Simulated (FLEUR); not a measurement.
## LaP: equation of state with PBEsol

LaP:

```
La P
1.0
     0.00000    3.01250    3.01250
     3.01250    0.00000    3.01250
     3.01250    3.01250    0.00000
La P
1 1
Direct
  0.00000 0.00000 0.00000
  0.50000 0.50000 0.50000
```

```
Program                  : FLEUR MaX-R8.1 (later development tree)
Task                     : equation of state
Functional               : PBEsol
Potentials or basis      : all-electron
Basis                    : FLAPW
Kmax                     : 4.47 1/bohr
k mesh                   : 8 × 8 × 8
Occupations              : fermi-dirac, width 0.05 eV
Spin                     : no spin polarisation
Gmax                     : 13.9 1/bohr
Muffin-tin radii         : La 2.66, P 2.19 bohr
lmax                     : La 10, P 9
lnonsphr                 : La 10, P 9
Local orbitals a species : La 5, P 4
```

```
Equilibrium volume                      : 26.73 Å³/atom
Bulk modulus                            : 77 GPa
Pressure derivative of the bulk modulus : 3.8
```

Energy against volume, from the lowest point:
```csv
volume (Å³/atom),energy (meV/atom)
25.699,10.06
26.245,2.10
26.792,0.00
27.339,3.21
27.886,11.22
28.432,23.61
28.979,39.94
```

Spin-orbit coupling is left out, which matters for the levels of La.
